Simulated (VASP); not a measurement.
KIO3 under changes of volume

One of the cells (18.755 Å³/atom); the others are scaled copies at fixed shape and fractional positions:

```
CELL_PARAMETERS angstrom
3.19079 1.84221 2.65889
-3.19079 1.84221 2.65889
0.00000 -3.68441 2.65889
ATOMIC_POSITIONS crystal
I 0.50000 0.50000 0.50000
K 0.00930 0.00930 0.00930
O 0.10720 0.54420 0.54420
O 0.54420 0.54420 0.10720
O 0.54420 0.10720 0.54420
```

* Program: VASP 6.6.1
* Functional: PBE
* Potentials or basis: VASP PAW PBE potentials, release 64 (I, K_sv, O)
* Cutoff: 520 eV
* k mesh: 6 × 6 × 6
* Occupations: fermi-dirac, width 0.05 eV
* Spin: no spin polarisation

```tsv
volume (Å³/atom)	energy over the lowest point (meV/atom)	pressure (GPa)	gap on the mesh (eV)	largest force (eV/Å)
17.284	?	?	?	?
17.652	56.13	10.0	3.03	4.125
18.020	35.62	7.6	3.02	3.381
18.755	9.49	3.6	2.98	2.047
19.123	2.89	1.9	2.96	1.450
19.491	0.00	0.4	2.94	0.896
```

**Question.** What does the run at 17.284 Å³/atom give?

**Answer.** Energy over the lowest point 82.37 meV/atom; pressure 12.6 GPa; gap on the mesh 3.05 eV; largest force 4.928 eV/Å.

Worked out: A Birch-Murnaghan fit of order 3 (a polynomial in V^(-2/3)) to the other rows has its minimum at 19.62 Å³/atom, just outside them, with B0 = V·E''(V) = 75 GPa and B' = 4.6 at fixed shape and positions, which overstates the stiffness. It gives 82.36 meV/atom at 17.284 Å³/atom, against the run's 82.37, and -dE/dV = 12.8 GPa, against 12.6. 

Energies are extrapolated to zero smearing.

Caveats: spin-orbit coupling is left out, which moves the levels of the heavy elements; forces of over 1 eV/Å show positions far from the minimum, so gaps and moduli don't describe the material at rest (some runs).

A mesh can miss the band edges.

Run times: 6 timed runs behind this (PBE equation of state; inputs of 5 atoms) took 63 to 79 s of wall time each (median 72 s), on one MPI rank of Intel Xeon Platinum 8488C (Sapphire Rapids). Launch command: `mpirun -np 1 vasp_std > vasp.out`. The hosts were shared, so the times are rough.
